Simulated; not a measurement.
# CdSe (Cadmoselite) (P6_3mc): further runs, part 2 of 2

Earlier steps stand in the parts before.

### Step 7. Single point, BLYP, 28.10 Å³/atom

File input.yaml:

```yaml
crystal:
  lattice:
    - [4.3, 0.0, 0.0]
    - [-2.15, 3.7239092363, 0.0]
    - [0.0, 0.0, 7.02]
  atoms:
    - { symbol: Cd, position: [0.6666666667, 0.3333333333, 0.5] }
    - { symbol: Cd, position: [0.3333333333, 0.6666666667, 0.0] }
    - { symbol: Se, position: [0.6666666667, 0.3333333333, 0.885] }
    - { symbol: Se, position: [0.3333333333, 0.6666666667, 0.385] }
hamiltonian:
  xc: blyp
  pseudopotentials: { kind: paw }
kpoints:
  mp_grid: { grid: [7, 7, 4] }
scf:
  occupations: { method: fermi_dirac, width: 0.05 }
output:
  forces: true
  stress: true
  eigenvalues: true
```

Launch:

```bash
$ dft run input.yaml --threads 2 --pin off --max-ram 5120MiB --backend cpu --events-out ev --progress --plain --runs-dir out
```

It took 2.9 s on 2 threads of Intel Xeon Platinum 8488C (Sapphire Rapids), shared host; peak memory 0.5 GiB.

The run converged. Its results:

- Free energy: -27503.0218 eV
- Pressure: 5.9 GPa
- Largest force: 0.305 eV/Å
- Band gap on the k mesh: 0.63 eV, direct

Caveat: odd divisions of the mesh miss points on the zone boundary, where band edges often lie, so the gap on the mesh can be too wide; the PAW data sets come from PBE, with cores solved anew for the run's functional, which leaves a small shift of forces and pressure.

### Step 8. Single point, BLYP, 28.66 Å³/atom (volume scaled by 1.02)

Edit input.yaml of step 7 so:

```diff
@@ -2,5 +2,5 @@
   lattice:
-    - [4.3, 0.0, 0.0]
-    - [-2.15, 3.7239092363, 0.0]
-    - [0.0, 0.0, 7.02]
+    - [4.3284776511, 0.0, 0.0]
+    - [-2.1642388256, 3.7485716056, 0.0]
+    - [0.0, 0.0, 7.0664914211]
   atoms:
```

Launch:

```bash
$ dft run input.yaml --threads 2 --pin off --max-ram 5120MiB --backend cpu --events-out ev --progress --plain --runs-dir out
```

Wall time 3 s (2 threads of Intel Xeon Platinum 8488C (Sapphire Rapids), shared host); peak memory 0.51 GiB.

It converged, with:

* Free energy: -27503.0962 eV
* Pressure: 4.7 GPa
* Largest force: 0.285 eV/Å
* Band gap on the k mesh: 0.58 eV, direct

Caveat: odd divisions of the mesh miss points on the zone boundary, where band edges often lie, so the gap on the mesh can be too wide; the PAW data sets come from PBE, with cores solved anew for the run's functional, which leaves a small shift of forces and pressure.

### Step 9. Single point, BLYP, 29.23 Å³/atom (volume scaled by 1.04)

Edit input.yaml of step 8 so:

```diff
@@ -2,5 +2,5 @@
   lattice:
-    - [4.3284776511, 0.0, 0.0]
-    - [-2.1642388256, 3.7485716056, 0.0]
-    - [0.0, 0.0, 7.0664914211]
+    - [4.3565854364, 0.0, 0.0]
+    - [-2.1782927182, 3.7729136617, 0.0]
+    - [0.0, 0.0, 7.1123790148]
   atoms:
```

Potentials or basis: built-in PAW.

Launch:

```bash
$ dft run input.yaml --threads 2 --pin off --max-ram 5120MiB --backend cpu --events-out ev --progress --plain --runs-dir out
```

Wall time 3 s (2 threads of Intel Xeon Platinum 8488C (Sapphire Rapids), shared host); peak memory 0.51 GiB.

Results (log left out):

```yaml
Free_energy: -27503.1543 eV
Pressure: 3.6 GPa
Largest_force: 0.266 eV/Å
Band_gap_on_the_k_mesh: 0.54 eV, direct
```

Caveat: odd divisions of the mesh miss points on the zone boundary, where band edges often lie, so the gap on the mesh can be too wide; the PAW data sets come from PBE, with cores solved anew for the run's functional, which leaves a small shift of forces and pressure.

### Step 10. Single point, BLYP, 29.79 Å³/atom (volume scaled by 1.06)

Edit input.yaml of step 9 so:

```diff
@@ -2,5 +2,5 @@
   lattice:
-    - [4.3565854364, 0.0, 0.0]
-    - [-2.1782927182, 3.7729136617, 0.0]
-    - [0.0, 0.0, 7.1123790148]
+    - [4.3843351364, 0.0, 0.0]
+    - [-2.1921675682, 3.7969456069, 0.0]
+    - [0.0, 0.0, 7.1576820134]
   atoms:
@@ -21 +21,5 @@
   eigenvalues: true
+  write_density: true
+  write_potential: true
+  elf: true
+  volumetric_format: npy
```

Launch:

```bash
$ dft run input.yaml --threads 2 --pin off --max-ram 5120MiB --backend cpu --events-out ev --progress --plain --runs-dir out
```

It took 4.1 s on 2 threads of Intel Xeon Platinum 8488C (Sapphire Rapids), shared host; peak memory 0.53 GiB.

The run converged. Its results:

```yaml
Free_energy: -27503.1977 eV
Pressure: 2.6 GPa
Largest_force: 0.249 eV/Å
Band_gap_on_the_k_mesh: 0.49 eV, direct
```

Caveat: odd divisions of the mesh miss points on the zone boundary, where band edges often lie, so the gap on the mesh can be too wide; the PAW data sets come from PBE, with cores solved anew for the run's functional, which leaves a small shift of forces and pressure.

### Step 11. Equation of state, BLYP

This step only gathers the single runs of the series.

Results:

| Property | Result |
| --- | --- |
| Equilibrium volume | 31.62 Å³/atom (rough: see the caveat) |
| Bulk modulus at fixed shape and positions | 38 GPa (rough) |

Energy against volume, from the lowest point:
```
volume (Å³/atom)  energy (meV/atom)
          26.416             128.71
          26.978              95.11
          27.540              67.04
          28.102              43.97
          28.665              25.39
          29.227              10.86
          29.789               0.00
```

Caveat: the potentials were made for another functional, which shifts forces and pressure; the minimum lies near or beyond the end of the volumes run; the cell was scaled at fixed shape and fractional positions, which overstates the stiffness of a crystal with free parameters, most of all of layers and chains.

### Step 12. Overview

```csv
task,level,spin,k mesh,smearing,points for each segment of the path,atoms under strain,gap on the mesh (eV),pressure (GPa)
band structure,LDA,"SOC, no magnetisation",7 × 7 × 4,fermi-dirac 0.05 eV,14,-,0.31,-1.8
elastic constants,PBE,off,6 × 6 × 3,fixed,-,relaxed,0.67,2.9
equation of state,BLYP,off,7 × 7 × 4,fermi-dirac 0.05 eV,-,-,-,-
```

Alike in all rows: potentials or basis built-in PAW; cell as given; cutoff (eV) 420.

Caveats: the PAW data sets come from PBE, with cores solved anew for the run's functional, which leaves a small shift of forces and pressure (some runs); odd divisions of the mesh miss points on the zone boundary, where band edges often lie, so the gap on the mesh can be too wide (some runs); the potentials were made for another functional, which shifts forces and pressure (some runs); the minimum lies near or beyond the end of the volumes run (some runs); the cell was scaled at fixed shape and fractional positions, which overstates the stiffness of a crystal with free parameters, most of all of layers and chains (some runs).

Total energies depend on the potentials used, so only differences within one code and one set of settings carry meaning.

### Step 13. Comparison with measurements

Step 2. A measured gap of CdSe is 1.841 eV (2 K; a printed reference work, data compilation); the calculated 0.31 eV misses it by -1.53 eV. So large a miss can be the level of theory's own, or it may mean another phase, state or a wrong row. The value is that of LDA, without temperature or zero-point motion. Semilocal functionals fall short of measured gaps as a rule.

Step 3. Measured gap of CdSe: 1.841 eV (2 K; a printed reference work, data compilation). This calculation gives 0.67 eV (-1.17 eV). So large a miss can be the level of theory's own, or it may mean another phase, state or a wrong row. Spin-orbit coupling on Cd, Se is left out. The value is that of PBE, without temperature or zero-point motion. Semilocal functionals fall short of measured gaps as a rule.
